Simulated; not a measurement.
**Moving the functional in YSb**

The cell as given:

Symmetry: Fm-3m, No. 225, cubic system. Conventional cell: a = 6.190 Å, b = 6.190 Å, c = 6.190 Å, α = 90.00°, β = 90.00°, γ = 90.00°. Sb (site symmetry m-3m) has 6 Y at 3.10 Å as nearest neighbours. Y (site symmetry m-3m) has 6 Sb at 3.10 Å as nearest neighbours.

Kept alike: task relaxation of cell and atoms; k mesh 8 × 8 × 8; occupations fermi-dirac, width 0.05 eV; no spin polarisation. Program: an electronic-structure code, all-electron LAPW, scalar-relativistic. The mesh is that of the run's cell of 2 atoms. No spin-orbit coupling.

| run | volume (Å³/atom) |
| --- | --- |
| A | 28.633 |
| B | 27.849 |
| C | 31.393 |

The relaxations keep at least the cell's symmetry (Fm-3m). Relaxations stop with a little pressure left, so the last digits of a volume or edge aren't settled.

**Question.** The runs differ in the functional alone: BLYP; LDA; PBEsol. Which run is which?

**Answer.** Run A is PBEsol; run B is LDA; run C is BLYP. The volume runs from 27.849 (LDA) to 31.393 Å³/atom (BLYP). Measured: 29.26 Å³/atom (arxiv:1604.05912); nearest PBEsol, 0.63 Å³/atom off. The runs are for a static lattice.

Wall time of the runs with 2 atoms in the input: BLYP cell relaxation, 8.6 s; PBEsol cell relaxation, 8.9 s; LDA cell relaxation, 9.3 s. They ran on one thread of AMD EPYC 9R45 (Zen 5). Each time covers all that its run computed. The hosts were shared with other jobs. The program was a development build.
